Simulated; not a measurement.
Bands of CuPd

```yaml
crystal:
  lattice:
    - [2.98800, 0.00000, 0.00000]
    - [0.00000, 2.98800, 0.00000]
    - [0.00000, 0.00000, 2.98800]
  atoms:
    - { symbol: Cu, position: [0.00000, 0.00000, 0.00000] }
    - { symbol: Pd, position: [0.50000, 0.50000, 0.50000] }
```

Atoms are numbered in the order listed.

The conventional cell has a = 2.988 Å, b = 2.988 Å, c = 2.988 Å, α = 90.00°, β = 90.00°, γ = 90.00°. Cu (atom 1) has 8 Pd at 2.59 Å as nearest neighbours. Pd (atom 2) has 8 Cu at 2.59 Å as nearest neighbours.

The cell is COD entry 9008813, as deposited and not checked against the literature; nothing was relaxed.

Spin polarisation is left out, and whether a magnetic state lies lower isn't shown here.

Level of theory: DFT, PBE, all-electron LAPW, scalar-relativistic.

The runs use a Γ-centred 14×14×14 k mesh, Fermi–Dirac smearing of 0.05 eV, basis error target 0.25 meV/atom, no spin polarisation.

Points in fractions of the reciprocal vectors of this cell: Γ (0, 0, 0), X (0, 0.5, 0), M (0.5, 0.5, 0), R (0.5, 0.5, 0.5). The path joins them by straight lines in the order Γ–X–M–Γ–R–X–R–M; legs that retrace an earlier one aren't tabulated. Energies are in eV from the Fermi level.

Q: Metal or insulator at this level of theory?

A: No gap opens: metallic or semimetallic.

Q: Tabulate bands 20 to 26, counted from the lowest band of the run, along the path.

A: 
```tsv
k (1/Å)	point	band 20	band 21	band 22	band 23	band 24	band 25	band 26
0.00	Γ	-1.09	-1.09	-0.12	-0.12	-0.12	8.95	8.95
0.26		-1.21	-1.04	-0.39	-0.39	-0.21	7.32	9.55
0.53		-1.56	-0.98	-0.98	-0.91	-0.45	4.55	11.14
0.79		-1.80	-1.57	-1.57	-0.78	-0.73	2.18	13.35
1.05	X	-1.93	-1.93	-1.57	-1.02	-0.59	1.11	14.59
1.31		-1.76	-1.72	-1.14	-0.72	-0.41	1.15	12.41
1.58		-1.41	-1.41	-0.56	-0.32	0.09	1.22	9.69
1.84		-1.24	-1.09	-0.13	-0.06	0.62	1.14	7.59
2.10	M	-1.01	-0.26	0.03	0.03	0.85	0.85	6.75
2.47		-1.19	-0.93	-0.89	-0.40	0.01	2.63	6.86
2.85		-1.48	-1.31	-1.30	-1.02	-0.05	5.16	7.15
3.22		-1.22	-1.08	-0.78	-0.64	-0.10	7.64	8.05
3.59	Γ	-1.09	-1.09	-0.12	-0.12	-0.12	8.95	8.95
4.04		-1.30	-1.15	-1.15	-0.37	-0.37	8.18	8.18
4.50		-1.11	-1.11	-0.79	-0.79	-0.19	7.12	7.12
4.96		-1.19	-1.19	-0.52	-0.52	3.23	7.03	7.03
5.41	R	-1.21	-1.21	-0.20	-0.20	6.37	7.95	7.95
5.78		-1.20	-1.20	-0.52	-0.31	4.91	4.94	7.46
6.15		-1.30	-1.15	-1.11	-0.40	2.18	2.42	9.63
6.53		-1.70	-1.65	-1.08	-0.56	0.06	1.28	12.39
6.90	X	-1.93	-1.93	-1.57	-1.02	-0.59	1.11	14.59
8.38	R	-1.21	-1.21	-0.20	-0.20	6.37	7.95	7.95
8.65		-1.22	-1.20	-0.41	-0.21	6.21	6.21	6.43
8.91		-1.22	-1.21	-0.74	-0.23	4.10	4.10	6.56
9.17		-0.97	-0.97	-0.95	-0.25	2.18	2.18	6.70
9.44	M	-1.01	-0.26	0.03	0.03	0.85	0.85	6.75
```

Run time: the run behind this (2 atoms in its input) took 60 s (wall time) on one thread (processor not recorded). The program was a development build.
